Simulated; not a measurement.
ZnS:

```
Zn S
1.0
     0.00000    2.70200    2.70200
     2.70200    0.00000    2.70200
     2.70200    2.70200    0.00000
Zn S
1 1
Cartesian
  4.0530 4.0530 4.0530
  0.0000 0.0000 0.0000
```

Base run:

* Program: an electronic-structure code
* Functional: LDA
* Potentials or basis: all-electron LAPW, scalar-relativistic
* Cutoff: 281 eV (chosen from the basis error)
* Basis error allowed: 0.001 eV/atom
* k mesh: 9 × 9 × 9
* Occupations: fermi-dirac, width 0.05 eV
* Spin: no spin polarisation

Its results: band gap on the k mesh 1.86 eV, direct; pressure -4.5 GPa.

The run is repeated on the same cell with these changes: functional from LDA to r2SCAN. What comes out?

Band gap on the k mesh 2.67 eV, direct; pressure -0.6 GPa.

r2SCAN gives the wider gap, since meta-GGAs in the generalised Kohn-Sham scheme recover part of the derivative discontinuity.

Wall-clock times with 2 atoms in the input: LDA band structure, 14 s; r2SCAN band structure, 17 s. They ran on one thread of Arm Neoverse V2. The times give a sense of scale, and aren't a controlled comparison. The hosts were shared with other jobs. The program was a development build.
